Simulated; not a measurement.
The system is TiPd.

```xyz
2
Lattice="3.1800 0.0000 0.0000 0.0000 3.1800 0.0000 0.0000 0.0000 3.1800" Properties=species:S:1:pos:R:3 pbc="T T T"
Pd    0.0000    0.0000    0.0000
Ti    1.5900    1.5900    1.5900
```

| Property | Result |
| --- | --- |
| Program | unnamed code |
| Task | relaxation of cell and atoms |
| Functional | PBEsol |
| Potentials or basis | built-in PAW |
| Cutoff | 420 eV (not typed: the program's choice for these potentials) |
| k mesh | 8 × 8 × 8 |
| Occupations | fermi-dirac, width 0.05 eV |
| Spin | no spin polarisation |

At the start: volume 16.08 Å³/atom.

Where does the relaxation end?

It ends after 5 steps and the volume is 15.38 Å³/atom (-4.4 %); space group Pm-3m (No. 221, to 0.05 Å).

The path:
```
step  energy change (eV)  largest force (eV/Å)  volume (Å³)
   1              0.0000                0.0000        32.16
   2             -0.0312                0.0000        30.87
   3             -0.0315                0.0000        30.75
   4             -0.0315                0.0000        30.76
   5             -0.0312                0.0000        30.76
```

Final structure:
```
CELL_PARAMETERS angstrom
3.13313 0.00000 0.00000
0.00000 3.13313 0.00000
0.00000 0.00000 3.13313
ATOMIC_POSITIONS crystal
Pd 0.00000 0.00000 0.00000
Ti 0.50000 0.50000 0.50000
```

Caveat: the plane-wave basis is chosen anew once the cell has moved, so the energies of steps on either side of that aren't comparable; the PAW data sets come from PBE, with cores solved anew for the run's functional, which leaves a small shift of forces and pressure.

Run time: the PBEsol cell relaxation behind this (2 atoms in its input) took 4 s on 2 threads of Arm Neoverse V2, with a peak memory of 0.31 GiB. Launch command: `dft run input.yaml --threads 2 --pin off --max-ram 5632MiB --backend cpu --events-out ev --progress --plain --runs-dir out`. The host was shared with other jobs. The program was a development build.
